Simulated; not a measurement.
ZnPt under changes of volume

One of the cells (14.395 Å³/atom); the others are scaled copies at fixed shape and fractional positions:

```
Pt Zn
1.0
     2.86400    0.00000    0.00000
     0.00000    2.86400    0.00000
     0.00000    0.00000    3.51000
Pt Zn
1 1
Direct
  0.00000 0.00000 0.00000
  0.50000 0.50000 0.50000
```

- Program: an electronic-structure code
- Functional: PBEsol
- Potentials or basis: all-electron LAPW, scalar-relativistic
- Cutoff: 298 eV (chosen from the basis error)
- Basis error allowed: 0.0005 eV/atom
- k mesh: 9 × 9 × 8
- Occupations: fermi-dirac, width 0.05 eV
- Spin: no spin polarisation

```csv
volume (Å³/atom),energy over the lowest point (meV/atom),pressure (GPa)
13.532,?,?
13.820,0.00,2.1
14.107,0.03,-2.1
14.395,7.14,-5.8
14.683,20.49,-9.0
14.971,39.32,-11.9
15.259,62.95,-14.4
```

Q: What does the run at 13.532 Å³/atom give?

A: Energy over the lowest point 8.02 meV/atom; pressure 6.9 GPa.

Worked out: A Birch-Murnaghan fit of order 3 (a polynomial in V^(-2/3)) to the other rows has its minimum at 13.96 Å³/atom with B0 = V·E''(V) = 204 GPa and B' = 5.3 at fixed shape and positions, which overstates the stiffness. It gives 8.03 meV/atom at 13.532 Å³/atom, against the run's 8.02, and -dE/dV = 6.9 GPa, against 6.9.

Energies are extrapolated to zero smearing.

Timing: 7 timed runs behind this (PBEsol single point; inputs of 2 atoms) took 30 to 54 s of wall time each (median 35 s), on one thread of AMD EPYC 7R43 (Zen 3). Launch command: `dft run input.yaml --threads 1 --pin off --max-ram 3072MiB --backend cpu --events-out ev --progress --plain --runs-dir out`. The hosts were shared with other jobs. The program was a development build.
